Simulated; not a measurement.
Write the native input for the program that does the following.

- Task: single point
- Functional: PBE
- Potentials or basis: built-in PAW
- Cutoff: 420 eV (not typed: the program's choice for these potentials)
- k mesh: 5 × 5 × 5
- Occupations: gaussian, width 0.015 eV
- Spin: no spin polarisation

ZrO2:

```
Zr O
1.0
     5.26000    0.00000    0.00000
     0.00000    5.06800    0.00000
     0.00000    0.00000    5.07700
Zr O
4 8
Direct
  0.53000 0.73300 0.25000
  0.47000 0.26700 0.75000
  0.03000 0.26700 0.25000
  0.97000 0.73300 0.75000
  0.72900 0.46300 0.50000
  0.27100 0.53700 0.00000
  0.22900 0.53700 0.50000
  0.77100 0.46300 0.00000
  0.86100 0.93200 0.39400
  0.13900 0.06800 0.89400
  0.36100 0.06800 0.39400
  0.63900 0.93200 0.89400
```

Measurements of this composition are mostly on another form, of space group No. 14.

The input as run:

input.yaml

```yaml
crystal:
  lattice:
    - [5.26, 0.0, 0.0]
    - [0.0, 5.068, 0.0]
    - [0.0, 0.0, 5.077]
  atoms:
    - { symbol: Zr, position: [0.53, 0.733, 0.25] }
    - { symbol: Zr, position: [0.47, 0.267, 0.75] }
    - { symbol: Zr, position: [0.03, 0.267, 0.25] }
    - { symbol: Zr, position: [0.97, 0.733, 0.75] }
    - { symbol: O, position: [0.729, 0.463, 0.5] }
    - { symbol: O, position: [0.271, 0.537, 0.0] }
    - { symbol: O, position: [0.229, 0.537, 0.5] }
    - { symbol: O, position: [0.771, 0.463, 0.0] }
    - { symbol: O, position: [0.861, 0.932, 0.394] }
    - { symbol: O, position: [0.139, 0.068, 0.894] }
    - { symbol: O, position: [0.361, 0.068, 0.394] }
    - { symbol: O, position: [0.639, 0.932, 0.894] }
hamiltonian:
  xc: pbe
  pseudopotentials: { kind: paw }
kpoints:
  mp_grid: { grid: [5, 5, 5] }
scf:
  occupations: { method: gaussian, width: 0.015 }
output:
  forces: true
  stress: true
  eigenvalues: true
```

Potentials or basis: built-in PAW.

The run is started by

```console
$ dft run input.yaml --threads 4 --pin off --max-ram 11264MiB --backend cpu --events-out ev --progress --plain --runs-dir out
```

It gave:

The pressure is 6.2 GPa, the largest force is 0.236 eV/Å and the band gap on the k mesh is 3.89 eV, indirect (least direct gap 4.08 eV).

Caveat: odd divisions of the mesh miss points on the zone boundary, where band edges often lie, so the gap on the mesh can be too wide; the pressure holds a Pulay correction of +0.7 GPa for the finite cutoff.

Wall time 6.3 s on 4 threads of Arm Neoverse V1, on a shared host, peak memory 0.52 GiB.
